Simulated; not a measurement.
A run of the program is set up as follows.

Contents of input.yaml:

```yaml
crystal:
  lattice:
    - [-2.0245, 2.0245, 6.785]
    - [2.0245, -2.0245, 6.785]
    - [2.0245, 2.0245, -6.785]
  atoms:
    - { symbol: Th, position: [0.656, 0.656, 0.0] }
    - { symbol: Th, position: [0.344, 0.344, 0.0] }
    - { symbol: Sb, position: [0.0, 0.0, 0.0] }
    - { symbol: "N", position: [0.75, 0.25, 0.5] }
    - { symbol: "N", position: [0.25, 0.75, 0.5] }
hamiltonian:
  xc: { exchange: rpw86, correlation: pbe }
  pseudopotentials: { kind: paw, source: dft }
kpoints:
  mp_grid: { grid: [9, 9, 9] }
scf:
  occupations: { method: gaussian, width: 0.025 }
output:
  forces: true
  stress: true
  eigenvalues: true
  write_density: true
  write_potential: true
  elf: true
  volumetric_format: npy
```

Potentials or basis: built-in PAW earlier set.

The run is started by

```sh
$ dft run input.yaml --threads 2 --pin off --max-ram 5120MiB --backend cpu --events-out ev --progress --plain --runs-dir out
```

(1) Estimate the band gap on the k mesh.

(2) What does it give for the largest force?

(3) Predict the pressure.

## Answers

(1) none (metal or under the smearing width).

(2) 2.281 eV/Å.

(3) 1.2 GPa.

Caveat: spin-orbit coupling is left out, which moves the levels of the heavy elements; the PAW data sets come from PBE, with cores solved anew for the run's functional, which leaves a small shift of forces and pressure; forces of over 1 eV/Å show positions far from the minimum, so gaps and moduli don't describe the material at rest.

Run time: the rPW86-PBE single point behind this (5 atoms in its input) took 54 s (wall time) on 2 threads of Arm Neoverse V1, with a peak memory of 1.3 GiB. The host was shared with other jobs. The program was a development build.
